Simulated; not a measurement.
Task: a relaxation of the ions of ZrN, space group Fm-3m, with the program, Python API. Give the script and its output. Settings: PBE, PAW, cutoff 450 eV, 7×7×7 k-points, Gaussian smearing of 0.1 eV.

The script reads `zrn.xyz`:
```text
2
Lattice="0.0 2.3 2.3 2.3 0.0 2.3 2.3 2.3 0.0" Properties=species:S:1:pos:R:3 pbc="T T T"
Zr    2.30000000    2.30000000    2.30000000
N     0.00000000    0.00000000    0.00000000
```

`relax_zrn.py`
```python
# -*- coding: utf-8 -*-
'''Ionic relaxation of ZrN.'''

import json
import warnings

import dft as az
from ase import Atoms
from ase.neighborlist import neighbor_list
import numpy as np


def main():
    warnings.simplefilter('ignore', az.DeckWarning)

    xtal = az.Crystal.from_extxyz('zrn.xyz')
    # a displaced start

    calculation = xtal.move(1, to=[-0.021739, 0.065217, -0.021739]).fix(0).calculation()
    calculation = calculation.basis(450).kpoints(7, 7, 7)
    calculation = calculation.occupations('gaussian', width=0.1)
    calculation = calculation.relax(max_steps=60)
    result = calculation.run(threads=1, backend='cpu', events_out='stream.ndjson')
    with open('stream.ndjson') as stream:
        events = [json.loads(line) for line in stream]
    steps = [e['data'] for e in events if e['event'] == 'relax_step']
    report = result.report
    print('step   energy (eV)     max comp. (eV/A)  SCF')
    for s in steps:
        print(f'{s["step"]:4d} {s["lagrangian_ev"]:15.5f} {s["allowed_force_max_ev_ang"]:12.4f} {s["n_scf"]:5d}')

    first, last = steps[0], steps[-1]
    symbols = [site.symbol for site in result.lattice.sites]
    print(f'energy gained {first["lagrangian_ev"] - last["lagrangian_ev"]:.4f} eV in {len(steps) - 1} steps')

    print('relaxed fractional positions')
    for site in result.lattice.sites:
        print(f'  {site.symbol:2s}', ' '.join(f'{v % 1:8.5f}' for v in np.round(site.position_frac, 5)))

    final = Atoms(symbols, positions=last['positions_ang'], cell=result.lattice.cell_ang, pbc=True)
    i, j, d = neighbor_list('ijd', final, 4.5)
    print('neighbours within 1.15 times the shortest distance of each atom (A)')
    for atom in range(len(final)):
        near = [m for m in np.argsort(d) if i[m] == atom]
        shell = [m for m in near if d[m] < 1.15 * d[near[0]]]
        print(f'{symbols[atom]}{atom} ({len(shell)}):', ', '.join(f'{symbols[j[m]]} {d[m]:.3f}' for m in shell))

    n_atoms = len(report['lattice']['sites'])
    print('F =', round(report['free_energy_ev'], 4), 'eV for', n_atoms, 'atoms')
    print('E(sigma -> 0) =', round(report['energy_sigma0_ev'], 4), 'eV, TS =', round(report['entropy_ts_ev'], 5), 'eV')
    print('closed by', report['closed_by'], 'after', report['n_iterations'], 'iterations')


if __name__ == '__main__':
    main()
```

`python relax_zrn.py` gives:
```text
step   energy (eV)     max comp. (eV/A)  SCF
   1     -4571.15837       0.9333     6
   2     -4571.28427       0.3096     6
   3     -4571.29968       0.0021     6
   4     -4571.29968       0.0021     6
energy gained 0.1413 eV in 3 steps
relaxed fractional positions
  Zr  0.50000  0.50000  0.50000
  N   0.99996  0.00013  0.99996
neighbours within 1.15 times the shortest distance of each atom (A)
Zr0 (6): N 2.300, N 2.300, N 2.300, N 2.300, N 2.300, N 2.300
N1 (6): Zr 2.300, Zr 2.300, Zr 2.300, Zr 2.300, Zr 2.300, Zr 2.300
F = -4571.2997 eV for 2 atoms
E(sigma -> 0) = -4571.298 eV, TS = 0.00335 eV
closed by deck_thresholds after 6 iterations
```

Reading the output:
- Total energies depend on the potentials; only differences at equal settings carry meaning. A total without «per atom» is that of the cell as typed.
- No spin polarisation was allowed.
- The mesh is modest for a metal, so energies can be off by several to tens of meV an atom and pressures by half a GPa or more; differences at equal mesh fare better.
- Energies along a relaxation are free energies. A last row that repeats the one before re-solves the same geometry more tightly.
- Of the deposited cell: the entry's cell lengths or inner coordinates differ somewhat from later room-temperature determinations.
- No functional is typed, so the default, PBE, holds.
- The starting cell is as deposited in a crystallographic database; the results hold for this polymorph, which needn't be the stable one.
- The whole script took 8.3 s on 1 thread of Arm Neoverse N1, with other jobs on the host, peak memory 0.4 GiB.

(A comment or docstring line of the script was reworded after the run, the code is as it ran; lines on the test bed's own set-up are left out of the output.)
